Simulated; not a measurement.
Computed with an electronic-structure code, DFT PBE, scalar-relativistic, plane waves, PAW. All cells share a 420 eV cutoff and Γ-centred k meshes spaced at most about 0.3 Å⁻¹ (about 0.25 or finer for metals, 2π included). Spin is collinear in cells that carry moments; the others ran without spin or lost their moments.

All energies are static (0 K, no zero-point motion).

Problem. Order these relaxed structures of Ti2Ag by energy, lowest first, with the energy over the lowest of them.
A.
(no moments)
Space group P6_3/mmc (No. 194). a = 2.925 Å, b = 2.925 Å, c = 14.151 Å, α = 90.00°, β = 90.00°, γ = 120.00°
```json
{"atom": "Ti", "site": "4f", "symmetry": "3m.", "x": "0.3333", "y": "0.6667", "z": "0.5778"}
{"atom": "Ag", "site": "2c", "symmetry": "-6m2", "x": "0.3333", "y": "0.6667", "z": "0.2500"}
```

B.
(no moments)
Space group I4/mmm (No. 139). a = 2.941 Å, b = 2.941 Å, c = 12.050 Å, α = 90.00°, β = 90.00°, γ = 90.00°
```
atom  site  symmetry       x       y       z
  Ti    4e       4mm  0.0000  0.0000  0.3276
  Ag    2a     4/mmm  0.0000  0.0000  0.0000
```

C.
(parallel moments up to 1.1 μB)
Space group P6/mmm (No. 191). a = 4.667 Å, b = 4.667 Å, c = 2.787 Å, α = 90.00°, β = 90.00°, γ = 120.00°
```tsv
atom	site	symmetry	x	y	z
Ti	2d	-6m2	0.3333	0.6667	0.5000
Ag	1a	6/mmm	0.0000	0.0000	0.0000
```

Solution. B (0 meV/atom), A (124 meV/atom), C (305 meV/atom). Counting all near atoms (those within 1.25 times the shortest distance at each site): B has Ti 12, Ag 12; A has Ti 12, Ag 12; C has Ti 11, Ag 14. Origin: A and C, invented; B, reached from a Materials Project cell.

The magnetic state reached may not be the lowest. Cells relaxed within their symmetry can be saddle points. Some candidate types were left out of the draw beforehand, so a known form may be missing.
